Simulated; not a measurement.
Runs of the program on La. The structure is hexagonal, space group P6_3/mmc (No. 194). The conventional cell has a = 3.750 Å, b = 3.750 Å, c = 6.070 Å, α = 90.00°, β = 90.00°, γ = 120.00°. Around La (site symmetry -6m2) lie 12 La at 3.73 to 3.75 Å. This isn't the form of La at room conditions, which is double hcp.

```tsv
task	level	U	cell	cutoff (eV)	gap on the mesh (eV)	pressure (GPa)	relaxed volume (Å³/atom)
relaxation of cell and atoms	RPBE	-	relaxed	-	-	0.0	39.93
density of states	PBEsol+U	La f U = 4 eV	as given	120	none	-0.1	-
density of states	PBEsol+U	La f U = 3 eV	as given	120	none	-0.4	-
density of states	PBEsol+U	La f U = 6 eV	as given	120	none	0.3	-
density of states	PBEsol	-	as given	120	none	-1.4	-
density of states	PBEsol+U	La f U = 5 eV	as given	120	none	(c)	-
density of states	PBEsol+U	La f U = 2 eV	as given	120	none	(a)	-
density of states	PBEsol+U	La f U = 8 eV	as given	120	none	0.6	-
relaxation of cell and atoms	RPBE+D3(BJ)	-	relaxed	-	-	0.0	18.37
relaxation of cell and atoms	RPBE+D4	-	relaxed	-	-	0.0	(b)
```

Alike in all rows: potentials or basis all-electron LAPW, scalar-relativistic; no spin polarisation; k mesh 8 × 8 × 5; smearing fermi-dirac 0.05 eV; basis error allowed 0.001 eV/atom.

Task: Estimate the missing entries.

Result: (a) -0.7; (b) 37.28; (c) 0.1.

Caveats: U is the effective U less J, on atomic orbitals that reach past the spheres (some runs); U without spin polarisation on a metal has little footing (some runs); the U is typed as a test and isn't derived for this compound (some runs); the volume moved by over 15 % (some runs).

A k mesh can miss the band edges, and the runs leave out spin-orbit coupling on La.

A gap of «none» marks a metal or a gap under the smearing width.

Timing: 9 timed runs behind this (inputs of 2 atoms) needed 4.3 to 27 s of wall time each (median 5.6 s), on 2 threads of Arm Neoverse V2. For example: RPBE+D4 cell relaxation, 10 s; RPBE cell relaxation, 15 s; RPBE+D3(BJ) cell relaxation, 27 s. Launch command: `dft run input.yaml --threads 2 --pin off --max-ram 6144MiB --backend cpu --events-out ev --progress --plain --runs-dir out`. Each time covers all that its run computed. The hosts were shared, and the program was a development build.
